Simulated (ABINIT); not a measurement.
Crystal: ZrPbO3.

```
Pb Zr O
1.0
     4.20893    0.00000    0.00000
     0.00000    4.20893    0.00000
     0.00000    0.00000    4.20893
Pb Zr O
1 1 3
Cartesian
  2.1045 2.1045 2.1045
  0.0000 0.0000 0.0000
  0.0000 2.1045 0.0000
  0.0000 0.0000 2.1045
  2.1045 0.0000 0.0000
```

The cell is a database's computed one.

Base run:

```yaml
Program: ABINIT 10.8.3 (patched build)
Functional: PBEsol
Potentials_or_basis: PseudoDojo NC SR PBEsol v0.4.1 standard
Cutoff: 1143 eV
k_mesh: 6 × 6 × 6
Occupations: fermi-dirac, width 0.05 eV
Spin: no spin polarisation
```

Its results: band gap on the k mesh 2.20 eV, indirect (least direct gap 2.34 eV); pressure -7.5 GPa.

**Question.** The run is repeated on the same cell with these changes: functional from PBEsol to LDA; potentials or basis from PseudoDojo NC SR PBEsol v0.4.1 standard to JTH PAW LDA v2.0; cutoff from 1143 eV to 626 eV. What comes out?

**Answer.** Band gap on the k mesh 2.16 eV, indirect (least direct gap 2.32 eV); pressure -11.5 GPa.

Caveats: spin-orbit coupling is left out, which as a rule narrows the gap of such compounds by several tenths of an eV.

Not every run made on this cell is shown here.

Wall-clock times with 5 atoms in the input: PBEsol single point, 2.6 min on one thread of Arm Neoverse V1; LDA band structure, 3.4 min on one thread of AMD EPYC 7R43 (Zen 3). Launch command: `abinit run.abi > log 2>&1`. This isn't a like-for-like benchmark. The hosts were shared with other jobs, which can slow a run.
